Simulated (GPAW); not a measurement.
# NbIr (P4/mmm) in GPAW: convergence with plane-wave cutoff (eV)

Aim: find how far plane-wave cutoff (eV) must go before the results for NbIr settle, at PBE. This setting moves, with any that are tied to it; all else stays.

Everything below comes from runs of GPAW 26.7.0. Logs are shortened: lines on timing, memory, paths and dates and some standing lists are left out, and cuts for length are marked. The log counts tension as positive stress, the text compression.

## Step 1: Starting point

It takes space group P4/mmm (No. 123, tetragonal). The conventional cell has a = 2.850 Å, b = 2.850 Å, c = 3.861 Å, α = 90.00°, β = 90.00°, γ = 90.00°. Ir (site symmetry 4/mmm) is surrounded by 8 Nb at 2.79 Å and 4 Ir at 2.85 Å. Nb (site symmetry 4/mmm) has 8 Ir at 2.79 Å and 4 Nb at 2.85 Å as nearest neighbours.

## Step 2: With plane-wave cutoff (eV) 200

Contents of run.py:

```python
from ase.dft.bandgap import bandgap
from ase.io import read, write
from ase.units import GPa
from gpaw import GPAW, PW

atoms = read('NbIr.xyz')

calc = GPAW(mode=PW(200),
            xc='PBE',
            kpts={'size': (7, 7, 5), 'gamma': True},
            occupations={'name': 'fermi-dirac', 'width': 0.05},
            nbands=27,
            convergence={'density': 1e-05, 'energy': 1e-05},
            maxiter=100,
            txt='gpaw.txt')
atoms.calc = calc
energy = atoms.get_potential_energy()
forces = atoms.get_forces()
stress = atoms.get_stress()
calc.write('gs.gpw')
write('result.traj', atoms)
print(f'Energy: {energy:.6f} eV')
print('Forces (eV/A):')
print(forces.round(4))
print('Stress (GPa):', (stress / GPa).round(3))
print('Fermi level:', round(calc.get_fermi_level(), 4), 'eV')
print(f'Gap: {bandgap(calc)[0]:.4f} eV, direct: {bandgap(calc, direct=True)[0]:.4f} eV')
```

Contents of NbIr.xyz:

```xyz
2
Lattice="2.8503474350 0.0000000000 0.0000000000 0.0000000000 2.8503474350 0.0000000000 0.0000000000 0.0000000000 3.8610000000" Properties=species:S:1:pos:R:3 pbc="T T T"
Ir     0.0000000000      0.0000000000      0.0000000000
Nb     1.4251737175      1.4251737175      1.9305000000
```

Potentials or basis: GPAW PAW data sets (gpaw-data 1.2.1), pw.

Started as:

```console
$ OMP_NUM_THREADS=1 python run.py
```

gpaw.txt:

```text
__  _  _
 | _ |_)|_||  |
 |__||  | ||/\| - 26.7.0

Input parameters:
  mode=PW(ecut=200.0),
  convergence={'density': 1e-05, 'energy': 1e-05},
  kpts=MonkhorstPack(size=(7, 7, 5), gamma=True),
  maxiter=100,
  nbands=27,
  occupations=Occupations(name='fermi-dirac', width=0.05),
  xc=XC(name='PBE')

Diagonalizing LCAO Hamiltonian
Converting LCAO to pw mode
   .------.
  /|      |
 * |      |
 | |  Nb  |
 | |      |
 | .------.
 |/      /
 Ir-----*

Atoms  # Å, Bohr magnetons
|   | symbol |        x |        y |        z |    initial magnetic moments |
|---|--------|----------|----------|----------|-----------------------------|
| 0 |     Ir | 0.000000 | 0.000000 | 0.000000 | ( 0.0000,  0.0000,  0.0000) |
| 1 |     Nb | 1.425174 | 1.425174 | 1.930500 | ( 0.0000,  0.0000,  0.0000) |

Unit cell  # Å
| periodic |        x |        y |        z |  lengths |    angles |
|----------|----------|----------|----------|----------|-----------|
|      yes | 2.850347 | 0.000000 | 0.000000 | 2.850347 | 90.000000 |
|      yes | 0.000000 | 2.850347 | 0.000000 | 2.850347 | 90.000000 |
|      yes | 0.000000 | 0.000000 | 3.861000 | 3.861000 | 90.000000 |

Number of symmetries: 16
Symmetry operations  # r_c * U_cc + t_c -> r_c
|    | kind |            matrix            |
|----|------|------------------------------|
|  0 |  E   |  1, 0, 0,  0, 1, 0,  0, 0, 1 |
|  1 |  σ   |  1, 0, 0,  0, 1, 0,  0, 0,-1 |
|  2 |  σ   |  1, 0, 0,  0,-1, 0,  0, 0, 1 |
|  3 |  C2  |  1, 0, 0,  0,-1, 0,  0, 0,-1 |
|  4 |  σ   |  0, 1, 0,  1, 0, 0,  0, 0, 1 |
|  5 |  C2  |  0, 1, 0,  1, 0, 0,  0, 0,-1 |
|  6 |  C4  |  0, 1, 0, -1, 0, 0,  0, 0, 1 |
|  7 |  S4  |  0, 1, 0, -1, 0, 0,  0, 0,-1 |
|  8 |  C4  |  0,-1, 0,  1, 0, 0,  0, 0, 1 |
|  9 |  S4  |  0,-1, 0,  1, 0, 0,  0, 0,-1 |
| 10 |  σ   |  0,-1, 0, -1, 0, 0,  0, 0, 1 |
| 11 |  C2  |  0,-1, 0, -1, 0, 0,  0, 0,-1 |
| 12 |  σ   | -1, 0, 0,  0, 1, 0,  0, 0, 1 |
| 13 |  C2  | -1, 0, 0,  0, 1, 0,  0, 0,-1 |
| 14 |  C2  | -1, 0, 0,  0,-1, 0,  0, 0, 1 |
| 15 |  i   | -1, 0, 0,  0,-1, 0,  0, 0,-1 |

BZ-sampling:
  Number of BZ points: 245
  Number of IBZ points: 30

  Monkhorst-Pack size: [7, 7, 5]
  Monkhorst-Pack shift: [0, 0, 0]

K-points  # in reciprocal-cell coordinates
|     |                                coordinates |     weight |
|-----|--------------------------------------------|------------|
|   0 | (  0.00000000,   0.00000000,   0.00000000) | 0.00408163 |
|   1 | (  0.00000000,   0.00000000,   0.20000000) | 0.00816327 |
|   2 | (  0.00000000,   0.00000000,   0.40000000) | 0.00816327 |
|   3 | (  0.14285714,   0.00000000,   0.00000000) | 0.01632653 |
|   4 | (  0.14285714,   0.00000000,   0.20000000) | 0.03265306 |
|   5 | (  0.14285714,   0.00000000,   0.40000000) | 0.03265306 |
|   6 | (  0.14285714,   0.14285714,   0.00000000) | 0.01632653 |
|   7 | (  0.14285714,   0.14285714,   0.20000000) | 0.03265306 |
|   8 | (  0.14285714,   0.14285714,   0.40000000) | 0.03265306 |
|   9 | (  0.28571429,   0.00000000,   0.00000000) | 0.01632653 |
| ... |                                            |            |
|  29 | (  0.42857143,   0.42857143,   0.40000000) | 0.03265306 |

Plane wave coefficients: 221
Cutoff: 200.0 eV

Spin-components: 1 (collinear spins)
Bands:           27
Projectors:      12
Spin-degeneracy: 2
Datatype:        complex128

Parallelization:
  kpt:    1
  domain: 1
  band:   1

Density:
  Valence electrons: 28.0
  Components: 1
  Grid points: [10 10 14]
  Charge: 0.0  # |e|

Potential:
  Grid points: [10 10 14]

species:
  Ir:
    name:    Iridium
    Z:       77.0
    valence: 15
    core:    62
    charge:  0.0  # [|e|]
    compensation charges:
      type: gauss
      rc: 0.40  # [Å]
      lmax: 2
    cutoffs:
      filter: 2.40  # [Å]
      core: 2.36  # [Å]
    projectors
    | kind |    occ | energy [eV] | rcut [Å] |
    |------|--------|-------------|----------|
    |   6s |  2.000 |      -6.307 |    1.296 |
    |   5p |  6.000 |     -54.741 |    1.328 |
    |   6p |  0.000 |      -1.224 |    1.328 |
    |   5d |  7.000 |      -7.169 |    1.286 |
    |    s |        |      20.905 |    1.296 |
    |    d |        |      20.043 |    1.286 |

    Using partial waves for Ir as LCAO basis

  Nb:
    name:    Niobium
    Z:       41.0
    valence: 13
    core:    28
    charge:  0.0  # [|e|]
    compensation charges:
      type: gauss
      rc: 0.40  # [Å]
      lmax: 2
    cutoffs:
      filter: 2.35  # [Å]
      core: 1.51  # [Å]
    projectors
    | kind |    occ | energy [eV] | rcut [Å] |
    |------|--------|-------------|----------|
    |   4s |  2.000 |     -58.361 |    1.323 |
    |   5s |  1.000 |      -3.980 |    1.323 |
    |   4p |  6.000 |     -34.526 |    1.323 |
    |   5p |  0.000 |      -1.111 |    1.323 |
    |   4d |  4.000 |      -3.041 |    1.244 |
    |    d |        |      24.171 |    1.244 |

    Using partial waves for Nb as LCAO basis

Reference energy: -588390.997125  # eV

eigensolver:
  PPCG
  Converge bands: occupied
  niter=2

density mixing:
  MSR1-Mixer
  Pratt-step length: 0.05
  Maximum mixing coefficient: 0.75
  Old densities: 10
  SVD Regularization: 0.005
  Good broyden scale: 1.0
  Trust region scale: 1.0
  Backstep threshold: 4.0
  History deletion threshold: 6.0
  Fourier metric: weight=20.0, sigma=0.015

occupation numbers:
  Fermi-Dirac:
    width: 0.0500  # eV

poisson solver:
  ecut: 1600.0  # eV

xc functional:
  name: PBE with 2 nearest neighbor stencil

convergence criteria:
- Maximum integral of absolute [dens]ity change: 1e-05 electrons / valence electron
- Maximum [total energy] change in last 3 cyles: 1e-05 eV / valence electron
- Maximum integral of absolute [eigenst]ate change: 4e-08 eV^2 / valence electron
maximum number of iterations: 100

SCF iterations
|iter     | |      energy | eigst |  dens |
|---------|-|-------------|-------|-------|
|iter:   1| |  -21.001128 | -0.29 |       |
|iter:   2| |  -20.585536 | -2.91 | -1.10 |
|iter:   3| |  -19.700892 | -2.33 | -1.16 |
|iter:   4| |  -19.656339 | -3.01 | -1.55 |
|iter:   5| |  -19.643478 | -3.83 | -1.89 |
|iter:   6| |  -19.646340 | -3.91 | -2.22 |
|iter:   7| |  -19.645237 | -5.25 | -2.71 |
|iter:   8| |  -19.645269 | -6.83 | -3.72 |
|iter:   9| |  -19.645251c| -7.61c| -3.97 |
|iter:  10| |  -19.645251c| -8.60c| -5.12c|

Converged in 10 steps
Energy contributions relative to reference atoms: (reference = -588390.997125)

Energy contributions:
  Kinetic:          24.771987
  Coulomb:         -29.260666
  Zero:              1.083775
  External:          0.000000
  Xc:              -16.230846
  Entropy:          -0.019004
  Spinorbit:         0.000000
  ----------------------------
  Free energy:     -19.654753
  Extrapolated:    -19.645251

dipole moment: (-10.368160, -10.368160, -14.044416)  # |e|*Ang

Fermi level: 13.320
Eigenvalues  # (at kpt = [0.000, 0.000, 0.000])
| band index |      eig [eV] | occ [0-2] |
|------------|---------------|-----------|
|          0 |       -41.580 |     2.000 |
|        ... |               |           |
|          6 |       -17.149 |     2.000 |
|          7 |         4.788 |     2.000 |
|          8 |         7.363 |     2.000 |
|          9 |         7.795 |     2.000 |
|         10 |        11.022 |     2.000 |
|         11 |        11.022 |     2.000 |
[... 8 lines left out ...]
|         20 |        24.817 |     0.000 |
|         21 |        26.560 |     0.000 |
|        ... |               |           |
|         26 |        34.282 |     0.000 |

No gap
No difference between direct/indirect transitions

Forces  # eV/Ang
|        x |        y |       z |
|----------|----------|---------|
| -0.00000 | -0.00000 | 0.00000 |  # Ir   0
|  0.00000 |  0.00000 | 0.00000 |  # Nb   1

Stress tensor  # eV/Ang^3
|        x |        y |        z |
|----------|----------|----------|
| 0.003745 | 0.000000 | 0.000000 |
| 0.000000 | 0.003745 | 0.000000 |
| 0.000000 | 0.000000 | 0.024975 |

# Writing to gs.gpw (mode='')
```

stdout:

```text
Energy: -19.645251 eV
Forces (eV/A):
[[-0. -0.  0.]
 [ 0.  0.  0.]]
Stress (GPa): [0.6   0.6   4.001 0.    0.    0.   ]
Fermi level: 13.3204 eV
Gap: 0.0000 eV, direct: 0.0000 eV
```

Run time: 7.1 s. Hardware: 1 thread of Arm Neoverse V1, shared host; peak memory 0.12 GiB.

Results:

| Property | Result |
| --- | --- |
| Free energy | -19.6548 eV |
| Pressure | -1.7 GPa |
| Band gap on the k mesh | none (metal or under the smearing width) |

## Step 3: With plane-wave cutoff (eV) 250

run.py, as its differences from that of step 2:

```diff
@@ -7,3 +7,3 @@
 
-calc = GPAW(mode=PW(200),
+calc = GPAW(mode=PW(250),
             xc='PBE',
```

NbIr.xyz is that of step 2.

Potentials or basis: GPAW PAW data sets (gpaw-data 1.2.1), pw.

Started as:

```console
$ OMP_NUM_THREADS=1 python run.py
```

It took 8 s on 1 thread of Arm Neoverse V1, shared host; peak memory 0.13 GiB.

Results:

| Quantity | Value |
| --- | --- |
| Free energy | -20.1665 eV |
| Pressure | -1.9 GPa |
| Band gap on the k mesh | none (metal or under the smearing width) |

## Step 4: With plane-wave cutoff (eV) 300

run.py, as its differences from that of step 3:

```diff
@@ -7,3 +7,3 @@
 
-calc = GPAW(mode=PW(250),
+calc = GPAW(mode=PW(300),
             xc='PBE',
```

NbIr.xyz is that of step 3.

Started as:

```console
$ OMP_NUM_THREADS=1 python run.py
```

Wall time 8.4 s (1 thread of Arm Neoverse V1, shared host); peak memory 0.13 GiB.

What came out:

```
Free energy            : -20.4831 eV
Pressure               : 0.5 GPa
Band gap on the k mesh : none (metal or under the smearing width)
```

## Step 5: With plane-wave cutoff (eV) 350

run.py, as its differences from that of step 4:

```diff
@@ -7,3 +7,3 @@
 
-calc = GPAW(mode=PW(300),
+calc = GPAW(mode=PW(350),
             xc='PBE',
```

NbIr.xyz is that of step 4.

Started as:

```console
$ OMP_NUM_THREADS=1 python run.py
```

Wall time 11 s (1 thread of Arm Neoverse V1, shared host); peak memory 0.14 GiB.

What came out:

```
Free energy            : -20.6599 eV
Pressure               : 3.1 GPa
Band gap on the k mesh : none (metal or under the smearing width)
```

## Step 6: With plane-wave cutoff (eV) 400

run.py, as its differences from that of step 5:

```diff
@@ -7,3 +7,3 @@
 
-calc = GPAW(mode=PW(350),
+calc = GPAW(mode=PW(400),
             xc='PBE',
```

NbIr.xyz is that of step 5.

Potentials or basis: GPAW PAW data sets (gpaw-data 1.2.1), pw.

Started as:

```console
$ OMP_NUM_THREADS=1 python run.py
```

It took 12 s on 1 thread of Arm Neoverse V1, shared host; peak memory 0.14 GiB.

What came out:

```
Free energy            : -20.7320 eV
Pressure               : 4.5 GPa
Band gap on the k mesh : none (metal or under the smearing width)
```

## Step 7: With plane-wave cutoff (eV) 500

run.py, as its differences from that of step 6:

```diff
@@ -7,3 +7,3 @@
 
-calc = GPAW(mode=PW(400),
+calc = GPAW(mode=PW(500),
             xc='PBE',
```

NbIr.xyz is that of step 6.

Started as:

```console
$ OMP_NUM_THREADS=1 python run.py
```

Run time: 13 s. Hardware: 1 thread of Arm Neoverse V1, shared host; peak memory 0.14 GiB.

It converged, with:

```
Free energy            : -20.7772 eV
Pressure               : 5.3 GPa
Band gap on the k mesh : none (metal or under the smearing width)
```

## Step 8: With plane-wave cutoff (eV) 600

run.py, as its differences from that of step 7:

```diff
@@ -7,3 +7,3 @@
 
-calc = GPAW(mode=PW(500),
+calc = GPAW(mode=PW(600),
             xc='PBE',
```

NbIr.xyz is that of step 7.

Started as:

```console
$ OMP_NUM_THREADS=1 python run.py
```

Run time: 22 s. Hardware: 1 thread of Arm Neoverse V1, shared host; peak memory 0.16 GiB.

It converged, with:

| Property | Result |
| --- | --- |
| Free energy | -20.7888 eV |
| Pressure | 5.5 GPa |
| Band gap on the k mesh | none (metal or under the smearing width) |

## Step 9: With plane-wave cutoff (eV) 800

run.py, as its differences from that of step 8:

```diff
@@ -7,3 +7,3 @@
 
-calc = GPAW(mode=PW(600),
+calc = GPAW(mode=PW(800),
             xc='PBE',
```

NbIr.xyz is that of step 8.

Potentials or basis: GPAW PAW data sets (gpaw-data 1.2.1), pw.

Started as:

```console
$ OMP_NUM_THREADS=1 python run.py
```

Wall time 24 s (1 thread of Arm Neoverse V1, shared host); peak memory 0.18 GiB.

The run converged. Its results:

| Property | Result |
| --- | --- |
| Free energy | -20.7911 eV |
| Pressure | 5.6 GPa |
| Band gap on the k mesh | none (metal or under the smearing width) |

## Step 10: With plane-wave cutoff (eV) 1000

run.py, as its differences from that of step 9:

```diff
@@ -7,3 +7,3 @@
 
-calc = GPAW(mode=PW(800),
+calc = GPAW(mode=PW(1000),
             xc='PBE',
```

NbIr.xyz is that of step 9.

Started as:

```console
$ OMP_NUM_THREADS=1 python run.py
```

Wall time 37 s (1 thread of Arm Neoverse V1, shared host); peak memory 0.19 GiB.

The run converged. Its results:

```
Free energy            : -20.7911 eV
Pressure               : 5.6 GPa
Band gap on the k mesh : none (metal or under the smearing width)
```

## Step 11: The series at a glance

```tsv
plane-wave cutoff (eV)	energy less the tightest run, at zero smearing (meV/atom)	pressure (GPa)	SCF cycles	CPU time (s)	peak memory (GiB)
200	568.19	-1.73	10	7.1	0.12
250	312.29	-1.92	10	8	0.13
300	154.03	0.50	10	8.4	0.13
350	65.64	3.09	11	11	0.14
400	29.55	4.49	11	12	0.14
500	6.98	5.29	11	13	0.14
600	1.18	5.54	11	22	0.16
800	0.02	5.63	11	24	0.18
1000	0.00	5.63	11	37	0.19
```

Against the tightest run, the energy stays within 1 meV/atom from 800 on; the pressure stays within 0.1 GPa from 600 on. The tightest run that finished is the yardstick and may itself not be fully converged.
